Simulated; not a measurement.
## What a change of settings does to a run on SnSb

The cell is COD entry 9008724, as deposited and not checked against the literature; nothing was relaxed. The listed cell was then made from it by scaling, straining or moving an atom.

First run: DFT, PBE, all-electron LAPW, scalar-relativistic.

Command: `dft run input.yaml --threads 1 --pin off --max-ram 2048MiB --backend cpu --events-out ev --progress --plain --runs-dir out` The run took 26 s on 1 thread of Arm Neoverse V1, with other jobs on the host, peak memory 0.46 GiB.

```yaml
crystal:
  lattice:
    - [-0.1226, 3.0037, 3.0037]
    - [3.0037, -0.1226, 3.0037]
    - [3.0037, 3.0037, -0.1226]
  atoms:
    - { symbol: Sn, position: [0.0, 0.0, 0.0] }
    - { symbol: Sb, position: [0.5, 0.5, 0.5] }
kpoints:
  mp_grid: { grid: [9, 9, 9] }
scf:
  occupations: { method: fermi_dirac, width: 0.03 }
hamiltonian:
  xc: pbe
  pseudopotentials: { kind: all_electron, lapw: { basis_error: 0.001 } }
output:
  forces: true
  stress: true
  eigenvalues: true
```

Result: converged; pressure 1.69 GPa; 9 SCF iterations.

Spin–orbit coupling is left out, though it moves levels of the heavy atoms by tenths of an eV or more.

The input is then changed:

```diff
@@ -8,5 +8,5 @@
     - { symbol: Sb, position: [0.5, 0.5, 0.5] }
 kpoints:
-  mp_grid: { grid: [9, 9, 9] }
+  mp_grid: { grid: [9, 9, 9], shift: [0.5, 0.5, 0.5] }
 scf:
   occupations: { method: fermi_dirac, width: 0.03 }
```

(1) Predict the outcome of the changed run.

Answers

(1) It converged; energy at zero smearing -9.8 meV/atom from the first run; pressure 1.56 GPa; 9 SCF iterations.
